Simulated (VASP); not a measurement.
ScHO2: single point with PBE+D3(BJ)

Crystal: ScHO2.

```
CELL_PARAMETERS angstrom
1.61659 0.93334 4.53092
-1.61659 0.93334 4.53092
0.00000 -1.86668 4.53092
ATOMIC_POSITIONS crystal
Sc 0.91964 0.91964 0.16071
H 0.50000 0.50000 0.50000
O 0.58970 0.58970 0.58970
O 0.41030 0.41030 0.41030
```

The cell comes from a database or a generator and needn't be the stable form of this composition.

The cell isn't the ideal one: atom 1 (Sc) moved by (-0.450, +0.000) A along y and z.

```
Program             : VASP 6.6.1
Task                : single point
Functional          : PBE
Dispersion          : D3(BJ)
Potentials or basis : VASP PAW PBE potentials, release 64 (Sc_sv, H, O)
Cutoff              : 520 eV
k mesh              : 9 × 9 × 9
Occupations         : gaussian, width 0.05 eV
Spin                : no spin polarisation
```

| Quantity | Value |
| --- | --- |
| Pressure | 12.3 GPa |
| Largest force | 5.337 eV/Å |
| Band gap on the k mesh | 5.17 eV, indirect (least direct gap 5.39 eV) |
| Dispersion energy per atom | -0.163 eV |

Forces on the atoms (eV/Å):
```
Sc   0.000  5.012  1.835
H    0.000 -0.150 -0.319
O    0.000 -4.061 -2.636
O    0.000 -0.802  1.119
```

Stress tensor (GPa, compression positive):
```
 6.66  0.00  0.00
 0.00 19.13 14.21
 0.00 14.21 11.13
```

Levels at points of the mesh, in eV from the valence-band top:
```tsv
k point	band 9	band 10	band 11	band 12	band 13	band 14	band 15	band 16
(0.00, 0.00, 0.00)	-1.66	-1.04	-0.82	-0.09	5.41	6.00	6.31	6.65
```

It took 4.1 min on 1 thread of AMD EPYC 9R45 (Zen 5), with other jobs on the host, peak memory 0.31 GiB.

Caveat: an odd mesh through Γ misses points on the zone boundary, where band edges often lie; forces of over 1 eV/Å show positions far from the minimum, so gaps and moduli don't describe the material at rest.
